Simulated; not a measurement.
Here is a calculation.

File input.yaml:

```yaml
crystal:
  lattice:
    - [3.8417188846, 0.0, 0.0]
    - [-1.9208594423, 3.3270261483, 0.0]
    - [0.0, 0.0, 6.33293273]
  atoms:
    - { symbol: Ga, position: [0.3333333333, 0.6666666667, 5.449e-05] }
    - { symbol: Ga, position: [0.6666666667, 0.3333333333, 0.50005449] }
    - { symbol: P, position: [0.3333333333, 0.6666666667, 0.37394551] }
    - { symbol: P, position: [0.6666666667, 0.3333333333, 0.87394551] }
hamiltonian:
  xc: pbe
  pseudopotentials: { kind: paw }
kpoints:
  mp_grid: { grid: [8, 8, 4] }
scf:
  occupations: { method: gaussian, width: 0.014 }
output:
  forces: true
  stress: true
  eigenvalues: true
```

Potentials or basis: built-in PAW.

The run is started by

```console
$ dft run input.yaml --threads 2 --pin off --max-ram 5632MiB --backend cpu --events-out ev --progress --plain --runs-dir out
```

(1) Predict the pressure.

(2) What does it give for the largest force?

(3) Estimate the band gap on the k mesh.

Answers

(1) 2.5 GPa.

(2) 0.003 eV/Å.

(3) 1.37 eV, direct.

The PBE single point behind this (4 atoms in its input) took 3.4 s of wall time on 2 threads of Intel Xeon at 2.7 GHz, with a peak memory of 0.36 GiB. The host was shared, and the program was a development build.
